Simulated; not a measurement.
Starting structure, (001) slab as cut from the bulk (Ga₂AsP, R3m (No. 160), (0 0 1) face):

```yaml
crystal:
  lattice:
    - [3.92216, 0.00000, 0.00000]
    - [-1.96108, 3.39669, 0.00000]
    - [0.00000, 0.00000, 25.46146]
  atoms:
    - { symbol: Ga, position: [0.33333, 0.66667, 0.29456] }
    - { symbol: As, position: [0.66667, 0.33333, 0.32812] }
    - { symbol: Ga, position: [0.66667, 0.33333, 0.42424] }
    - { symbol: P, position: [0.00000, 0.00000, 0.45374] }
    - { symbol: Ga, position: [0.00000, 0.00000, 0.54626] }
    - { symbol: As, position: [0.33333, 0.66667, 0.57982] }
    - { symbol: Ga, position: [0.33333, 0.66667, 0.67594] }
    - { symbol: P, position: [0.66667, 0.33333, 0.70544] }
```

Method: DFT PBEsol, scalar-relativistic, plane waves, PAW. Cutoff 420 eV; k points 9×9×1 on the computed 8-atom cell (Γ-centred); Gaussian smearing, width 0.05 eV; no spin polarisation. The cell repeats along c with a dipole correction in the vacuum.

All atoms are free. The cell is fixed. Force threshold 0.02 eV/Å.

```json
{"step": "1", "E − E_final (eV)": "0.086", "largest force (eV/Å)": "0.687"}
{"step": "2", "E − E_final (eV)": "0.029", "largest force (eV/Å)": "0.410"}
{"step": "3", "E − E_final (eV)": "0.005", "largest force (eV/Å)": "0.156"}
{"step": "4", "E − E_final (eV)": "0.000", "largest force (eV/Å)": "0.049"}
{"step": "5", "E − E_final (eV)": "0.000", "largest force (eV/Å)": "0.013"}
```

Q: What is the final structure?

A:
```yaml
crystal:
  lattice:
    - [3.92216, 0.00000, 0.00000]
    - [-1.96108, 3.39669, 0.00000]
    - [0.00000, 0.00000, 25.46146]
  atoms:
    - { symbol: Ga, position: [0.33333, 0.66667, 0.29421] }
    - { symbol: As, position: [0.66667, 0.33333, 0.32485] }
    - { symbol: Ga, position: [0.66667, 0.33333, 0.42508] }
    - { symbol: P, position: [0.00000, 0.00000, 0.45247] }
    - { symbol: Ga, position: [0.00000, 0.00000, 0.54731] }
    - { symbol: As, position: [0.33333, 0.66667, 0.57970] }
    - { symbol: Ga, position: [0.33333, 0.66667, 0.68052] }
    - { symbol: P, position: [0.66667, 0.33333, 0.70397] }
```

Cost: 1 run of about 2.2 core-minutes, on Arm Neoverse V2 (shared hosts).